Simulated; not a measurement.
## RbCl: convergence with ecutfock ratio

Input of the first run (ecutfock ratio 1); the others differ in this setting and in those tied to it:

File input.yaml:

```yaml
crystal:
  lattice:
    - [0.0, 3.274, 3.274]
    - [3.274, 0.0, 3.274]
    - [3.274, 3.274, 0.0]
  atoms:
    - { symbol: Rb, position: [0.0, 0.0, 0.0] }
    - { symbol: Cl, position: [0.5, 0.5, 0.5] }
hamiltonian:
  xc: hse06
  pseudopotentials: { kind: paw }
kpoints:
  mp_grid: { grid: [4, 4, 4] }
scf:
  occupations: { method: gaussian, width: 0.1 }
  exx: { ecutfock_ratio: 1 }
output:
  forces: true
  stress: true
  eigenvalues: true
```

Potentials or basis: built-in PAW.

Run with:

```sh
$ dft run input.yaml --threads 2 --pin off --max-ram 5632MiB --backend cpu --events-out ev --progress --plain --runs-dir out
```

Hardware: 2 threads of Intel(R) Xeon(R) Platinum 8259CL CPU @ 2.50GHz (Skylake/Cascade Lake), with other jobs on the host.

```tsv
ecutfock ratio	energy less the tightest run, at zero smearing (meV/atom)	SCF cycles	CPU time (s)	peak memory (GiB)
1	-0.54	10	14	0.64
2	0.00	10	19	0.72
3	0.00	10	20	0.76
4	0.00	10	22	0.77
```

Against the tightest run, the energy stays within 1 meV/atom from 1 on. The tightest run that finished is the yardstick and may itself not be fully converged.
